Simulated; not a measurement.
Wanted: the native input for a run.

```
Task                : relaxation of cell and atoms
Functional          : PBEsol
Dispersion          : D3(BJ)
Potentials or basis : built-in PAW
Cutoff              : 420 eV (not typed: the program's choice for these potentials)
k mesh              : 9 × 9 × 4
Occupations         : fermi-dirac, width 0.05 eV
Spin                : no spin polarisation
```

The system is TaSeS.

```xyz
3
Lattice="3.4333 0.0000 0.0000 -1.7167 2.9733 0.0000 0.0000 0.0000 6.3999" Properties=species:S:1:pos:R:3 pbc="T T T"
Ta    0.0000    0.0000    0.0678
Se    1.7167    0.9911    4.7610
S     0.0000    1.9822    1.5712
```

The cell comes from a database or a generator and needn't be the stable form of this composition.

These files were run (other wordings do the same):

input.yaml

```yaml
crystal:
  lattice:
    - [3.4333277683, 0.0, 0.0]
    - [-1.7166638842, 2.9733490669, 0.0]
    - [0.0, 0.0, 6.39995]
  atoms:
    - { symbol: Ta, position: [0.0, 0.0, 0.010597] }
    - { symbol: Se, position: [0.6666666667, 0.3333333333, 0.743908] }
    - { symbol: S, position: [0.3333333333, 0.6666666667, 0.245495] }
hamiltonian:
  xc: pbesol
  pseudopotentials: { kind: paw }
  dispersion: d3bj
kpoints:
  mp_grid: { grid: [9, 9, 4] }
scf:
  occupations: { method: fermi_dirac, width: 0.05 }
output:
  forces: true
  stress: true
  eigenvalues: true
relax:
  f_tol: 0.01
  max_steps: 40
  cell: { stress_tol: 0.05 }
```

Potentials or basis: built-in PAW.

Launch:

```sh
$ dft run input.yaml --threads 2 --pin off --max-ram 5632MiB --backend cpu --events-out ev --progress --plain --runs-dir out
```

Results of the run:

| Property | Result |
| --- | --- |
| Relaxed volume | 18.44 Å³/atom |
| Relaxed cell | a = 3.324 Å, b = 3.324 Å, c = 5.782 Å, α = 90.00°, β = 90.00°, γ = 120.00° |
| Space group after relaxing (to 0.05 Å) | P3m1 (No. 156) |
| Energy gained by relaxing | 70.4 meV/atom |
| Ionic steps | 8 |
| Pressure after relaxing | 0.0 GPa |
| Band gap on the k mesh | none (metal or under the smearing width) |

Caveat: the volume moved by over 15 %; the plane-wave basis is chosen anew once the cell has moved, so the energies of steps on either side of that aren't comparable; the PAW data sets come from PBE, with cores solved anew for the run's functional, which leaves a small shift of forces and pressure.

Run time: 21 s on 2 threads of Intel(R) Xeon(R) Platinum 8375C CPU @ 2.90GHz (Ice Lake), with other jobs on the host, peak memory 0.49 GiB.
